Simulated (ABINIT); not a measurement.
## TiAu: single point with PBEsol

The system is TiAu.

```
Au Ti
1.0
     4.61507    0.00000    0.00000
     0.00000    2.95519    0.00000
     0.00000    0.00000    4.94751
Au Ti
2 2
Cartesian
  3.4613 1.4776 3.3440
  1.1538 1.4776 1.6035
  3.4613 0.0000 0.8896
  1.1538 0.0000 4.0579
```

The cell is a database's computed one.

```json
{
 "Program": "ABINIT 10.8.3 (patched build)",
 "Task": "single point",
 "Functional": "PBEsol",
 "Potentials or basis": "JTH PAW PBE v2.0",
 "Cutoff": "544 eV",
 "k mesh": "6 × 9 × 6",
 "Occupations": "fermi-dirac, width 0.05 eV",
 "Spin": "no spin polarisation",
 "Fine-grid cutoff": "1088.46 eV"
}
```

The pressure is -5.7 GPa. The largest force is 0.332 eV/Å and the band gap on the k mesh is none (metal or under the smearing width). The valence electrons inside the program's atomic spheres are Au 9.59; Ti 10.09.

Forces in eV/Å, atoms in the order of the input:
```
Au   0.000  0.000  0.146
Au   0.000  0.000 -0.146
Ti   0.000  0.000  0.332
Ti   0.000  0.000 -0.332
```

Stress tensor (GPa, compression positive):
```
-4.60  0.00  0.00
 0.00 -7.71  0.00
 0.00  0.00 -4.67
```

Levels at points of the mesh, in eV from the Fermi level:
| k point | band 19 | band 20 | band 21 | band 22 | band 23 | band 24 | band 25 | band 26 | band 27 | band 28 |
| --- | --- | --- | --- | --- | --- | --- | --- | --- | --- | --- |
| (0.00, 0.00, 0.00) | -3.80 | -2.85 | -1.27 | -0.37 | -0.24 | 0.02 | 0.03 | 1.73 | 1.95 | 2.02 |
| (0.50, 0.00, 0.00) | -3.80 | -3.80 | -0.57 | -0.57 | 0.14 | 0.14 | 0.47 | 0.47 | 1.66 | 1.66 |
| (0.00, 0.00, 0.50) | -3.91 | -3.91 | -1.30 | -0.60 | -0.45 | -0.25 | -0.15 | 0.95 | 1.51 | 1.67 |
| (0.50, 0.00, 0.50) | -3.71 | -3.71 | -2.72 | -2.72 | -0.58 | -0.58 | 0.64 | 0.64 | 1.24 | 1.24 |

Run time: 49 s on 4 MPI ranks on Intel(R) Xeon(R) 6975P-C (Granite Rapids), with other jobs on the host, peak memory 0.48 GiB a rank.

Caveat: the PAW data sets were made with another functional, which shifts forces and pressure a little. The run has no spin-orbit coupling, so splittings on Au are missing.
